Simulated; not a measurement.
BaCd as a strained film

Theory: DFT PBE, scalar-relativistic, plane waves, PAW. Run with 420 eV cutoff, 10×10×10 k-mesh, Gaussian smearing of 0.10 eV, no spin polarisation.

Reference structure (relaxed):

```yaml
crystal:
  lattice:
    - [4.26448, 0.00000, 0.00000]
    - [0.00000, 4.26448, 0.00000]
    - [0.00000, 0.00000, 4.26448]
  atoms:
    - { symbol: Ba, position: [0.00000, 0.00000, 0.00000] }
    - { symbol: Cd, position: [0.50000, 0.50000, 0.50000] }
```

The a-b plane is strained alike in both directions, as on a substrate, while c and the atoms relax within the symmetry that the strain leaves. Stress is positive in compression; energies are free energies at the smearing used, per atom. In a metal the modulus and the response of c depend on the k mesh and the smearing, and in simple metals such as Al they can be off by tens of per cent.

```
strain (%) c (Å)  σ in plane (GPa)  ΔE (meV/atom)
      -6.0  4.5139              2.10          32.22
      -4.0  4.4089              1.51          14.62
      -2.0  4.3318              0.76           3.65
      +0.0  4.2645              0.00           0.00
      +2.0  4.2074             -0.74           3.62
      +4.0  4.1579             -1.45          14.42
      +6.0  4.1048             -2.06          31.85
```

Get the biaxial modulus twice, from the stresses and from the energies of the innermost pair.

From stress: M = −Δσ/Δε = (0.76 − (-0.74)) / 0.040 = 38 GPa. Two in-plane directions each store σε/2, so the energy density is Mε²: M = (mean ΔE)/(V ε²) = 3.64 meV / (38.776 Å³ × 0.020²) × 0.16022 GPa Å³/meV = 38 GPa. The two agree.

How well does Mε², with M from the stresses, predict the outermost points?

32.7 meV predicted against 32.2 computed at -6.0 %; 32.7 meV predicted against 31.9 computed at +6.0 %. The departures hold terms beyond second order and the noise of the energies.

How does c respond, and up to what thickness can a film with 1 % or 2 % misfit stay coherent on a thick substrate?

c answers with ε_c = −0.73 ε. In an isotropic solid that ratio is 2ν/(1 − ν), so ν = r/(2 + r) = 0.27. A film of thickness h stores Mε²h per area, 3.8 mJ/m² per nm at 1 %. The Matthews–Blakeslee balance for pure edge misfit dislocations, h = b/(8πf(1 + ν)) × (ln(h/b) + 1), with b taken as the in-plane vector a = 4.26 Å, solved by iteration, gives 4.5 nm at f = 1 % and 1.5 nm at 2 %. This is an isotropic estimate in which the moduli cancel; the real Burgers vector, glide system, anisotropy and slow kinetics can shift it by a factor of a few, mostly upward.

Wall-clock times with 2 atoms in the input, where recorded: PBE single point, 5.2 s; PBE cell relaxation (6 runs), 41 to 53 s each. They ran on one thread (processor not recorded). Launch command: `dft run input.yaml --threads 1 --pin off --max-ram 1331MiB --backend cpu --events-out ev --progress --plain --runs-dir out`. This isn't a like-for-like benchmark. The program was a development build.
